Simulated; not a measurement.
# Y4OsBr4: the band gap up the ladder of functionals

One table from this session's results is given with a row withheld; the runs are named, their logs left out.

Code: an electronic-structure code. PAW datasets, plane waves. Calculated at 0 K for a non-magnetic cell.

## The structure to begin with

The cell was relaxed beforehand with r2SCAN.

It is monoclinic, C2/c (No. 15); conventional cell a = 12.655 Å, b = 12.488 Å, c = 6.595 Å, β = 90.8°, 28.95 Å³ an atom. Around Y lie 2 Os at 2.90–2.91 Å and 4 Br at 2.97–3.13 Å; around Y lie 2 Os at 2.90–2.91 Å and 4 Br at 2.96–3.12 Å; around Os lie 8 Y at 2.90–2.91 Å and 2 Os at 3.30 Å; around Br lie 4 Y at 2.97–3.12 Å; around Br lie 4 Y at 2.96–3.13 Å.

Structure file:

```
CELL_PARAMETERS angstrom
6.32740 -6.24401 0.00557
6.32740 6.24401 0.00557
-0.09601 0.00000 6.59442
ATOMIC_POSITIONS crystal
Y 0.74920 0.10012 0.01071
Y 0.10012 0.74920 0.51071
Y 0.09800 0.24941 0.00982
Y 0.24941 0.09800 0.50982
Y 0.90200 0.75059 0.99018
Y 0.89988 0.25080 0.48929
Y 0.25080 0.89988 0.98929
Y 0.75059 0.90200 0.49018
Os 0.99460 0.00540 0.75000
Os 0.00540 0.99460 0.25000
Br 0.57837 0.18447 0.40682
Br 0.80917 0.58357 0.59505
Br 0.41643 0.19083 0.90495
Br 0.19083 0.41643 0.40495
Br 0.58357 0.80917 0.09505
Br 0.42163 0.81553 0.59318
Br 0.18447 0.57837 0.90682
Br 0.81553 0.42163 0.09318
```

Set-up of the first run:

input.yaml reads:

```yaml
crystal:
  lattice:
    - [6.3273967184, -6.244013264, 0.0055691792]
    - [6.3273967184, 6.244013264, 0.0055691792]
    - [-0.0960109689, 0.0, 6.5944236011]
  atoms:
    - { symbol: "Y", position: [0.7492029425, 0.1001205842, 0.0107149088] }
    - { symbol: "Y", position: [0.1001205842, 0.7492029425, 0.5107149088] }
    - { symbol: "Y", position: [0.0980023157, 0.2494081845, 0.0098161362] }
    - { symbol: "Y", position: [0.2494081845, 0.0980023157, 0.5098161362] }
    - { symbol: "Y", position: [0.9019976843, 0.7505918155, 0.9901838638] }
    - { symbol: "Y", position: [0.8998794158, 0.2507970575, 0.4892850912] }
    - { symbol: "Y", position: [0.2507970575, 0.8998794158, 0.9892850912] }
    - { symbol: "Y", position: [0.7505918155, 0.9019976843, 0.4901838638] }
    - { symbol: Os, position: [0.994597543, 0.005402457, 0.75] }
    - { symbol: Os, position: [0.005402457, 0.994597543, 0.25] }
    - { symbol: Br, position: [0.578370451, 0.1844659368, 0.4068160467] }
    - { symbol: Br, position: [0.8091715262, 0.5835721901, 0.5950476487] }
    - { symbol: Br, position: [0.4164278099, 0.1908284738, 0.9049523513] }
    - { symbol: Br, position: [0.1908284738, 0.4164278099, 0.4049523513] }
    - { symbol: Br, position: [0.5835721901, 0.8091715262, 0.0950476487] }
    - { symbol: Br, position: [0.421629549, 0.8155340632, 0.5931839533] }
    - { symbol: Br, position: [0.1844659368, 0.578370451, 0.9068160467] }
    - { symbol: Br, position: [0.8155340632, 0.421629549, 0.0931839533] }
kpoints:
  mp_grid: { grid: [4, 4, 4] }
  band_path:
    path:
      - [[0.0, 0.0, 0.0], [-0.493499701166, 0.493499701166, -4.551689563232e-19]]
      - [[-0.506500298834, -0.493499701166, 1.574511394565e-17], [-0.5, -0.5, 1.574511394565e-17], [0.0, 0.0, 0.0], [-0.5, -0.5, 0.5], [-0.5128909755592, -0.4871090244408, 0.5]]
      - [[-0.4871090244408, 0.4871090244408, 0.5], [3.964192914761e-22, 3.964192914761e-22, 0.5], [0.0, 0.0, 0.0]]
      - [[-0.5, 2.083459821555e-17, 0.5], [0.0, 0.0, 0.0], [-0.5, 2.808887924087e-17, 7.872556972823e-18]]
    npoints: 10
hamiltonian:
  xc: pbe
scf:
  occupations: { method: fermi_dirac, width: 0.02 }
  n_extra_bands: 8
output:
  forces: true
  stress: true
  eigenvalues: true
```

Among the steps run: PBE band path; Single point with r2SCAN; HSE06 at the same geometry; PBE+SOC; PBE0.

One of the session's tables, all rows but one given; the rest of the session is left out.

```
  level  gap (eV)
    PBE         ?
 r2SCAN      0.93
  HSE06      1.33
PBE+SOC      0.59
   PBE0      2.03
```

Q: Estimate the row for PBE from the others.

**Answer.** gap (eV): 0.70. In the column «gap (eV)» it lies between PBE+SOC (0.59) and r2SCAN (0.93).

Meshes: PBE 4×4×4, r2SCAN 4×4×4, HSE06 2×2×2, PBE+SOC 4×4×4, PBE0 2×2×2

The gap runs from 0.59 eV (PBE+SOC) to 2.03 eV (PBE0). Against HSE06, PBE is short by 0.63 eV, at 53 % of it, and r2SCAN 70 %. PBE0 lies 0.70 eV above HSE06, which differs from it by screening the long-range exchange.

Limits of these values: Warnings in the runs' records: stress scf threshold loose, stress exchange threshold loose.

Time and hardware: 5 timed runs behind this (inputs of 18 atoms) needed 11 s to 2.1 min of wall time each (median 27 s), on one NVIDIA H100 GPU, with 4 threads of AMD EPYC 7R13 (Zen 3). For example: r2SCAN single point, 11 s; PBE band structure, 23 s; HSE06 single point, 99 s; PBE0 single point, 2.1 min. The times give a sense of scale, and aren't a controlled comparison. The hosts were shared with other jobs. The program was a development build.
